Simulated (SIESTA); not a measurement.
Ag3Au2 in SIESTA: the effect of basis

The system is Ag3Au2, a slab with vacuum.

```
Ag Au
1.0
     2.91518    0.00000    0.00000
    -1.45759    2.52462    0.00000
     0.00000    0.00000   24.46128
Ag Au
3 2
Direct
  0.66667 0.33333 0.30661
  0.33333 0.66667 0.50000
  0.00000 0.00000 0.69339
  0.00000 0.00000 0.40330
  0.66667 0.33333 0.59670
```

Alike in all runs:

| Item | Value |
| --- | --- |
| Program | SIESTA 5.4.2 |
| Task | band structure |
| Functional | PBE |
| Potentials or basis | PseudoDojo 0.4 standard (PBE files) |
| Grid cutoff | 800 Ry |
| Energy shift | 0.003 Ry |
| k mesh | 10 × 10 × 1 |
| Occupations | fermi-dirac, width 0.05 eV |
| Spin | no spin polarisation |

```tsv
basis	largest force (eV/Å)	work function (eV)
SZ	1.14	1.61
SZP	0.20	4.86
DZ	0.37	4.88
DZP	?	?
DZDP	0.27	4.62
TZP	0.22	4.68
TZDP	0.25	4.60
```

Question: What does the run with basis DZP give?

Answer: Largest force 0.26 eV/Å; work function 4.73 eV.

Caveats: the basis has no polarisation orbitals (some runs).

Timing: 7 timed runs behind this (PBE band structure; inputs of 5 atoms) took 34 s to 3.4 min of wall time each (median 1.8 min), on one thread of Arm Neoverse V1. Launch command of the longest: `siesta < Ag3Au2.fdf > Ag3Au2.out 2>&1`. The hosts were shared with other jobs.
